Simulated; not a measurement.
**Be2C: response to strain**

Be2C is deformed so: equal xy, yz and zx engineering shear strains of -1 %. What stress and forces result, by LAPW, PAW and all-electron datasets made for the crystal?

Method: DFT LDA, scalar-relativistic.

### Step 1. The starting structure

Symmetry: Fm-3m, No. 225, cubic system. The conventional cell has a = 4.330 Å, b = 4.330 Å, c = 4.330 Å, α = 90.00°, β = 90.00°, γ = 90.00°. Be (site symmetry -43m) has 4 C at 1.87 Å in its first shell of neighbours. C (site symmetry m-3m) is surrounded by 8 Be at 1.87 Å.

As a file:

```
Be C
1.0
     0.00000    2.16500    2.16500
     2.16500    0.00000    2.16500
     2.16500    2.16500    0.00000
Be C
2 1
Direct
  0.25000 0.25000 0.25000
  0.75000 0.75000 0.75000
  0.00000 0.00000 0.00000
```

Atoms are numbered in the order of the input: Be1, Be2, C3.

### Step 2. After the deformation

Space group Fm-3m before, R-3m after.

### Step 3. Full-potential LAPW

The input, input.yaml:

```yaml
crystal:
  lattice:
    - [-0.02165, 2.154175, 2.154175]
    - [2.154175, -0.02165, 2.154175]
    - [2.154175, 2.154175, -0.02165]
  atoms:
    - { symbol: Be, position: [0.25, 0.25, 0.25] }
    - { symbol: Be, position: [0.75, 0.75, 0.75] }
    - { symbol: C, position: [0.0, 0.0, 0.0] }
kpoints:
  mp_grid: { grid: [14, 14, 14] }
  band_path:
    path:
      - [0.0, 0.0, 0.0]
      - [0.5, 0.5, 0.5]
      - [0.2525443832, 0.5, 0.7474556168]
      - [-0.2525443832, 0.2525443832, 0.5]
      - [0.0, 0.0, 0.5]
      - [0.0, 0.0, 0.0]
      - [-0.3762721916, 0.0, 0.3762721916]
      - [0.0, 0.3762721916, 0.6237278084]
      - [0.0, 0.5, 0.5]
    npoints: 5
scf:
  occupations: { method: fermi_dirac, width: 0.08 }
hamiltonian:
  xc: lda
  pseudopotentials: { kind: all_electron, lapw: { basis_error: 0.0005 } }
output:
  forces: true
  stress: true
  eigenvalues: true
```

Started as:

```sh
$ dft run input.yaml --threads 1 --pin off --max-ram 4096MiB --backend cpu --events-out ev --progress --plain --runs-dir out
```

Output, cut to the lines that bear on the results:

```text
LAPW: plane waves up to 9.178 Å⁻¹, error target 5.0e-4 eV per atom; small_component_spin mean_spin; Be in spheres of 0.870 Å, 4 of its electrons in bands, Dirac shells []; C in spheres of 0.986 Å, 6 of its electrons in bands, Dirac shells []
[...]
Pseudopotentials: kind: all_electron
Pseudopotential: Be, LAPW, valence charge 4, Koelling and Harmon's equation, gaussian nucleus
Pseudopotential: C, LAPW, valence charge 6, Koelling and Harmon's equation, gaussian nucleus
Functional definition: SPW92
[...]
Crystal: 3 atoms, lattice volume = 20.294 Å³
Basis set: ecut = 320.95067073801357 eV, 271 PW (Γ), exchange–correlation at level 2
Bands: 11, of which v1, the nominal top of the filled ones, is band 7 counted from 1 (6 counted from 0)
Symmetry: 12 space group operations
Space group: R-3m (ITA 166), of the structure as read, at distance tolerance 2.7e-5 Å
k-points: 288 of 2744
[...]
SCF iter   1: F=—  HF=-1825.808449 eV  |F-HF|=—  |Δ(HF+E_count)|=         —  Δρ=1.03e-1  dr2=2.70e0  ethr=1.93e-2  ⟨swp⟩=2.0  Hψ=24166  notcnv=0
[...]
SCF iter   6: F=-1824.653884 eV  HF=-1824.653884 eV  |F-HF|=2.69e-9  |Δ(HF+E_count)|=   3.56e-7  Δρ=8.01e-6  dr2=4.89e-9  ethr=4.44e-9  ⟨swp⟩=3.0  Hψ=9208  notcnv=0
[...]
NSCF: frozen V_eff on 41 k-points
SCF converged after 6 iterations
Free energy (F): -1824.653884 eV
[...]
E sigma→0 (E₀):  -1824.653882 eV
Entropy (-TS):   -0.000004 eV (-0.001 meV/atom)
Fermi energy:    10.461250 eV
[...]
--- Forces (eV/Å), atoms counted from 1 ---
  atom   1  Be    -0.01929059    -0.01929059    -0.01929059
  atom   2  Be     0.01929059     0.01929059     0.01929059
  atom   3  C      0.00000000     0.00000000     0.00000000
[...]
--- Stress (GPa, compression-positive) ---
       -8.703145       2.049527       2.049527
        2.049527      -8.703145       2.049527
        2.049527       2.049527      -8.703145
  P = ⅓ Tr σ = -8.7031 GPa (-87.031 kbar)
--- Band table (eV; the first three rows and the last of 288) ---
  k-point 0: bands = ["-251.8944", "-88.2556", "-88.2159", "-5.0248", "9.8125", "9.8125", "9.8785", "13.7563", "13.7563", "14.0419", "16.7246"]
[...]
```

Wall time 27 s (1 thread of Arm Neoverse V1, shared host); peak memory 0.53 GiB.

In short: pressure -8.70 GPa; gap 1.13 eV, indirect from Γ to F; largest force 0.033 eV/Å.

### Step 4. PAW on the default files

The input, input.yaml:

```yaml
crystal:
  lattice:
    - [-0.02165, 2.154175, 2.154175]
    - [2.154175, -0.02165, 2.154175]
    - [2.154175, 2.154175, -0.02165]
  atoms:
    - { symbol: Be, position: [0.25, 0.25, 0.25] }
    - { symbol: Be, position: [0.75, 0.75, 0.75] }
    - { symbol: C, position: [0.0, 0.0, 0.0] }
kpoints:
  mp_grid: { grid: [14, 14, 14] }
scf:
  occupations: { method: fermi_dirac, width: 0.08 }
hamiltonian:
  xc: lda
  pseudopotentials: { kind: paw }
output:
  forces: true
  stress: true
  eigenvalues: true
  efg: { contact_densities: true }
```

Started as:

```sh
$ dft run input.yaml --threads 1 --pin off --max-ram 4096MiB --backend cpu --events-out ev --progress --plain --runs-dir out
```

Output, cut to the lines that bear on the results:

```text
[...]
Pseudopotentials: kind: paw
Pseudopotential: Be, paw, valence charge 2, recommended cutoff 420 eV (normal)
Pseudopotential: C, paw, valence charge 4, recommended cutoff 420 eV (normal)
[... 1 set-up line as earlier in the session ...]
[...]
Crystal: 3 atoms, lattice volume = 20.294 Å³
Basis set: ecut = 420 eV, 399 PW (Γ)
Bands: 8, of which v1, the nominal top of the filled ones, is band 4 counted from 1 (3 counted from 0)
[... 2 set-up lines as earlier in the session ...]
k-points: 288 of 2744
[...]
SCF iter   1: F=—  HF=-420.330468 eV  |F-HF|=—  |Δ(HF+E_count)|=         —  Δρ=4.48e-3  dr2=2.50e-3  ethr=1.77e-3  ⟨swp⟩=5.1  Hψ=17591  notcnv=0
[...]
SCF iter   6: F=-420.329233 eV  HF=-420.329233 eV  |F-HF|=1.03e-10  |Δ(HF+E_count)|=   2.89e-9  Δρ=9.51e-7  dr2=1.48e-10  ethr=9.53e-11  ⟨swp⟩=1.4  Hψ=6940  notcnv=0
[...]
  atom   3  C      0.00000000     0.00000000     0.00000000
[...]
--- Stress (GPa, compression-positive) ---
       -8.586761       2.048464       2.048464
        2.048464      -8.586761       2.048464
        2.048464       2.048464      -8.586761
  P = ⅓ Tr σ = -8.5868 GPa (-85.868 kbar)
--- PAW observables at the nuclei: V_zz in 10²¹ V/m², potentials from the cell's mean, atoms counted from 1 ---
  atom   1  Be V_zz =    -0.040044   η = 0.0000   by run symmetry: allowed
            electrostatic potential = -244.570984 V   contact ρ = 232.240239 e/Å³
  atom   2  Be V_zz =    -0.040044   η = 0.0000   by run symmetry: allowed
            electrostatic potential = -244.570984 V   contact ρ = 232.240239 e/Å³
  atom   3  C  V_zz =    -0.251212   η = 0.0000   by run symmetry: allowed
            electrostatic potential = -416.760001 V   contact ρ = 849.358508 e/Å³
--- Band table (eV; the first three rows and the last of 288) ---
  k-point 0: bands = ["-5.5065", "9.3340", "9.3340", "9.4006", "13.2819", "13.2819", "13.5673", "16.2392"]
[...]
```

Run time: 4.3 s. Hardware: 1 thread of Arm Neoverse V1, shared host; peak memory 0.34 GiB.

Read from it: pressure -8.59 GPa; gap on the k mesh 1.14 eV; largest force 0.034 eV/Å; Vzz Be1 -0.04 (η = 0.00), C3 -0.25 (η = 0.00) (10²¹ V/m²).

### Step 5. All-electron PAW on datasets made for the crystal

input.yaml: that of step 4 with these lines changed.

```diff
@@ -15,3 +15,3 @@
   xc: lda
-  pseudopotentials: { kind: paw }
+  pseudopotentials: { kind: all_electron, datasets: crystal }
 output:
```

Started as:

```sh
$ dft run input.yaml --threads 1 --pin off --max-ram 4096MiB --backend cpu --events-out ev --progress --plain --runs-dir out
```

Output, cut to the lines that bear on the results:

```text
[...]
[... 1 set-up line as earlier in the session ...]
Pseudopotential: Be, paw, valence charge 4, recommended cutoff 340 eV (normal), Koelling and Harmon's equation, gaussian nucleus
Pseudopotential: C, paw, valence charge 4, recommended cutoff 340 eV (normal), Koelling and Harmon's equation, gaussian nucleus
[... 1 set-up line as earlier in the session ...]
[...]
Crystal: 3 atoms, lattice volume = 20.294 Å³
Basis set: ecut = 340 eV, 283 PW (Γ)
Bands: 8, of which v1, the nominal top of the filled ones, is band 4 counted from 1 (3 counted from 0)
[... 2 set-up lines as earlier in the session ...]
k-points: 288 of 2744
[...]
SCF iter   1: F=—  HF=-1825.380365 eV  |F-HF|=—  |Δ(HF+E_count)|=         —  Δρ=1.16e-1  dr2=3.39e0  ethr=4.22e-2  ⟨swp⟩=2.0  Hψ=14554  notcnv=0
[...]
  atom   3  C      0.00000000    -0.00000000     0.00000000
[...]
--- Stress (GPa, compression-positive) ---
       -8.707130       2.049230       2.049230
        2.049230      -8.707130       2.049230
        2.049230       2.049230      -8.707130
  P = ⅓ Tr σ = -8.7071 GPa (-87.071 kbar)
  It holds what live shells' own plane waves past their cutoff add
--- PAW observables at the nuclei: V_zz in 10²¹ V/m², potentials from the cell's mean, atoms counted from 1 ---
  atom   1  Be V_zz =    -0.040566   η = 0.0000   by run symmetry: allowed
            electrostatic potential = -242.623179 V   contact ρ = 232.270150 e/Å³
  atom   2  Be V_zz =    -0.040566   η = 0.0000   by run symmetry: allowed
            electrostatic potential = -242.623179 V   contact ρ = 232.270150 e/Å³
  atom   3  C  V_zz =    -0.250666   η = 0.0000   by run symmetry: allowed
            electrostatic potential = -414.721581 V   contact ρ = 849.503644 e/Å³
--- Band table (eV; the first three rows and the last of 288) ---
  k-point 0: bands = ["-5.0249", "9.8123", "9.8123", "9.8782", "13.7563", "13.7563"]
[...]
```

Run time: 13 s. Hardware: 1 thread of Arm Neoverse V1, shared host; peak memory 0.48 GiB.

Result: pressure -8.71 GPa; gap on the k mesh 1.13 eV; largest force 0.033 eV/Å; Vzz Be1 -0.04 (η = 0.00), C3 -0.25 (η = 0.00) (10²¹ V/m²).

### Step 6. Side by side

Stress (GPa, compression positive):

```csv
method,xx,yy,zz,yz,xz,xy
LAPW,-8.70,-8.70,-8.70,2.05,2.05,2.05
PAW,-8.59,-8.59,-8.59,2.05,2.05,2.05
crystal datasets,-8.71,-8.71,-8.71,2.05,2.05,2.05
```

Forces (eV/Å):

```csv
atom,LAPW x,LAPW y,LAPW z,PAW x,PAW y,PAW z,crystal datasets x,crystal datasets y,crystal datasets z
Be1,-0.019,-0.019,-0.019,-0.019,-0.019,-0.019,-0.019,-0.019,-0.019
Be2,0.019,0.019,0.019,0.019,0.019,0.019,0.019,0.019,0.019
C3,0.000,0.000,0.000,0.000,0.000,0.000,0.000,0.000,0.000
```

| method | pressure (GPa) | gap on the k mesh (eV) | largest force (eV/Å) | Vzz Be1 (10²¹ V/m²) | Vzz C3 (10²¹ V/m²) | SCF cycles, by the record's count |
| --- | --- | --- | --- | --- | --- | --- |
| LAPW | -8.70 | 1.13 | 0.033 | – | – | 6 |
| PAW | -8.59 | 1.14 | 0.034 | -0.04 | -0.25 | 6 |
| crystal datasets | -8.71 | 1.13 | 0.033 | -0.04 | -0.25 | 7 |

### Step 7. Summary of results

| quantity | value |
| --- | --- |
| pressure | LAPW -8.70, PAW -8.59, crystal datasets -8.71 GPa |
| largest shear or deviatoric stress (LAPW) | 2.05 GPa |

**Reading.** The largest part of the stress beyond the pressure is 2.05 GPa in size; the atoms are carried along and not relaxed. No run of the undeformed cell stands beside it, so pressure and stress hold what the given cell had before the change, as far as its symmetry allows. PAW: stress within 0.12 GPa of LAPW, forces within 1 meV/Å. Crystal datasets: stress within 0.01 GPa of LAPW, forces within 1 meV/Å.
